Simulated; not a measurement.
Rh:

```
Rh
1.0
     2.73098    0.00000    0.00000
    -1.36549    2.36510    0.00000
     0.00000    0.00000    4.42849
Rh
2
Direct
  0.33333 0.66667 0.25000
  0.66667 0.33333 0.75000
```

This isn't the form of Rh at room conditions, which is fcc.

Program: an electronic-structure code. Alike in all runs: task band structure; potentials or basis all-electron LAPW, scalar-relativistic; no spin polarisation; cell as given; k mesh 11 × 11 × 6; cutoff (eV) 270; smearing fermi-dirac 0.05 eV; basis error allowed 0.001 eV/atom.

**Question.** Order these runs on this cell by their pressure, lowest first.
A. level LDA
B. level r2SCAN
C. level PBEsol

**Answer.** A (-19.4 GPa), C (-13.7 GPa), B (-9.6 GPa).

Cost: 3 timed runs behind this (inputs of 2 atoms) took 7.9 to 37 s of wall time each, on one thread of AMD EPYC 9R45 (Zen 5) or Intel Xeon at 2.7 GHz. The hosts were shared, and the program was a development build.
